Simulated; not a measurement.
CdSe (Cadmoselite): equation of state with r2SCAN

The system is CdSe (Cadmoselite).

```xyz
4
Lattice="4.3000 0.0000 0.0000 -2.1500 3.7239 0.0000 0.0000 0.0000 7.0200" Properties=species:S:1:pos:R:3 pbc="T T T"
Cd    2.1500    1.2413    3.5100
Cd    0.0000    2.4826    0.0000
Se    2.1500    1.2413    6.2127
Se    0.0000    2.4826    2.7027
```

| Quantity | Value |
| --- | --- |
| Program | unnamed code |
| Task | equation of state |
| Functional | r2SCAN |
| Potentials or basis | all-electron LAPW, scalar-relativistic |
| Basis error allowed | 0.002 eV/atom |
| k mesh | 7 × 7 × 4 |
| Occupations | fermi-dirac, width 0.05 eV |
| Spin | no spin polarisation |

The equilibrium volume is 28.92 Å³/atom, the bulk modulus at fixed shape and positions is 51 GPa and the pressure derivative of the bulk modulus is 4.5.

Energy against volume, from the lowest point:
| volume (Å³/atom) | energy (meV/atom) |
| --- | --- |
| 26.416 | 40.51 |
| 26.978 | 23.28 |
| 27.540 | 11.12 |
| 28.102 | 3.53 |
| 28.665 | 0.00 |
| 29.227 | 0.17 |
| 29.789 | 3.64 |

All runs of the series together: 4.9 min on 2 threads of Arm Neoverse V1 (shared host).

Caveat: the cell was scaled at fixed shape and fractional positions, which overstates the stiffness of a crystal with free parameters, most of all of layers and chains.
